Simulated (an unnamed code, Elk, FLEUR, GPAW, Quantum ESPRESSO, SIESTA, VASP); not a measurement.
**Pd: programs and potentials compared**

```
Pd
1.0
     0.00000    1.94650    1.94650
     1.94650    0.00000    1.94650
     1.94650    1.94650    0.00000
Pd
1
Direct
  0.00000 0.00000 0.00000
```

Alike in all runs: task equation of state; functional PBEsol; k mesh 12 × 12 × 12; occupations fermi-dirac, width 0.05 eV; no spin polarisation; no spin-orbit coupling.

| program and potentials | plane-wave cutoff (eV) | notes | equilibrium volume (Å³/atom) | bulk modulus (GPa) |
| --- | --- | --- | --- | --- |
| Quantum ESPRESSO, GBRV 1.5 PBEsol | 612 | - | 14.60 | 205.3 |
| GPAW, PAW data sets generated for this functional | 600 | - | 14.57 | 204.2 |
| SIESTA, files PseudoDojo sr-pbesol-0.4.1-standard, DZP (energy shift 0.003 Ry; two zetas on semicore shells) | - | atomic basis; noisy fit | 14.57 | 196.6 |
| unnamed code, all-electron LAPW, scalar-relativistic | - | - | 14.53 | 205.0 |
| FLEUR, all-electron, FLAPW | - | - | 14.53 | 205.5 |
| VASP, PBE PAW files Pd, 520 eV | 520 | potentials made for PBE | ? | ? |
| Elk, all-electron APW+lo, large basis | - | - | 14.53 | 205.0 |

Estimate from the other rows what the run with VASP, PBE PAW files Pd, 520 eV gave.

Equilibrium volume 14.52 Å³/atom; bulk modulus 204.3 GPa. The other rows, which needn't bracket it: equilibrium volume 14.53 to 14.60; bulk modulus 196.6 to 205.5.

Timing: PBEsol equation of state in the unnamed code, 42 s on one thread. The hosts were shared with other jobs. The unnamed code was a development build. Quantum ESPRESSO was version 7.5.
